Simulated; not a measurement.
## Ionic part of the dielectric constant of BAs at 50 GPa, mode by mode

These are results of an electronic-structure code, DFT PBE, scalar-relativistic, plane waves, PAW, not measurements. Plane waves to 420 eV; Γ-centred k mesh 10×10×10; fixed occupations. No spin polarisation. Phonons by linear response, acoustic sum rule imposed.

The structure is cubic, space group F-43m (No. 216). Conventional cell: a = 4.445 Å, b = 4.445 Å, c = 4.445 Å, α = 90.00°, β = 90.00°, γ = 90.00°. Around B (site symmetry -43m) lie 4 As at 1.92 Å. As (site symmetry -43m) is surrounded by 4 B at 1.92 Å.

Other phases may be more stable at this pressure. The run warned that the force constants aren't converged on this k mesh, so the frequencies and all that is formed from them are rough. The bands were filled as in an insulator; under compression the gap may have closed between mesh points.

The primitive cell has V = 21.96 Å³ and ε∞,zz = 9.210. Each polar mode adds Δε = (4.92064×10⁷/V)·S/ν² along z, with S its oscillator strength in e²/amu, ν in cm⁻¹ and V in Å³.

Problem. From these modes, find each Δε and ε0,zz.
```tsv
ν (cm⁻¹)	S_zz (e²/amu)
854.0	0.1329
```

Solution.
| ν (cm⁻¹) | Δε |
| --- | --- |
| 854.0 | 0.41 |

The sum is 0.408, so ε0,zz = 9.62; the run's tensor has 9.62.

Problem. Where do the longitudinal modes lie for a wave vector along z?

Solution. At 873 cm⁻¹. The Lyddane–Sachs–Teller product Π(ν_LO/ν_TO)² = 1.04 matches ε0/ε∞ = 1.04.

Cost: 1 run of about 0.81 core-minutes, on Intel Xeon 6975P-C (Granite Rapids) (shared hosts).

Static screening in compressed BAs is almost entirely electronic: the lattice adds only 0.41 to an ε∞ of 9.210. Boron and arsenic have similar electronegativities and share electrons in strongly covalent sp³ bonds, so displacing the sublattices creates little dipole, while the valence electrons remain readily polarisable. Light boron and stiff bonds together put the polar mode at high frequency, but the mass isn't what makes the ionic term small. It cancels between oscillator strength and squared frequency, leaving the squared effective charge divided by the restoring force constant.

The same weak polarity keeps the longitudinal mode, at 873 cm⁻¹, close to the transverse one at 854.0 cm⁻¹. This suggests weak Fröhlich coupling of carriers to the optical phonons, provided the phase remains insulating. The Lyddane–Sachs–Teller agreement shows that the dielectric and phonon results are mutually consistent, but it is no independent test of the force constants. A single volume can't show whether compression strengthens or weakens the bond's polarity.
